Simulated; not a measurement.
## Core-electron binding energies in InBi

Cell: a computed structure from the Materials Project (it need not be an observed phase), atoms as given, repeated to a supercell; a hole's nearest image is 8.7 Å away.

```cif
data_InBi
_symmetry_space_group_name_H-M 'P4/nmm:1'
_symmetry_Int_Tables_number 129
_cell_length_a 4.9108
_cell_length_b 4.9108
_cell_length_c 5.2223
_cell_angle_alpha 90.000
_cell_angle_beta 90.000
_cell_angle_gamma 90.000
loop_
_atom_site_label
_atom_site_type_symbol
_atom_site_symmetry_multiplicity
_atom_site_Wyckoff_symbol
_atom_site_fract_x
_atom_site_fract_y
_atom_site_fract_z
In1 In 2 a 0.5000 0.5000 0.0000
Bi9 Bi 2 c 0.5000 0.0000 0.3600
```

One atom of each set is listed; the run and its k-mesh use a cell of 16 atoms with edges of 8.69, 8.69, 8.69 Å.

Level of theory: DFT, PBE, plane waves and PAW, scalar-relativistic, 420 eV cutoff, Γ-centred 4×4×4 k-points, Fermi–Dirac smearing 0.05 eV.

Each value is a total-energy difference between the cell with one core hole and the ground state (ΔSCF), counted from the Fermi energy. The valence electrons get no spin in the cell with the hole, so they can't polarise against the unpaired core electron; that puts absolute values high, by some tenths of an eV and in some cases by about 1 eV.

Question: What binding energies does the calculation give for In 3d, Bi 4f?

Answer: 

```csv
line,atom,first shell,E_B (eV),j = l + ½ / j = l − ½ (eV)
In 3d,1,"4 Bi at 3.09 Å, 4 In at 3.47 Å",443.2,440.2 / 447.8
Bi 4f,9,4 In at 3.09 Å,157.1,154.9 / 160.1
```

For p, d and f shells E_B is the weighted mean of the two lines, whose splitting comes from the free atom's Dirac orbitals.

Absolute PBE values can be off by an eV or more, and the 3d and 4f lines of heavy atoms by several eV. Multiplets, satellites and widths aren't calculated.

The largest force is 0.4 eV/Å, so the atoms aren't at the calculated equilibrium and relaxing them would move these values.

Timing: a run of the calculation behind this (16 atoms in its input) took 2 min of wall time on one thread of Intel Xeon 6975P-C (Granite Rapids). The command was `dft run input.yaml --threads 1 --pin off --max-ram 3072MiB --backend cpu --events-out ev --progress --plain --runs-dir out`. The host was shared with other jobs. The program was a development build.
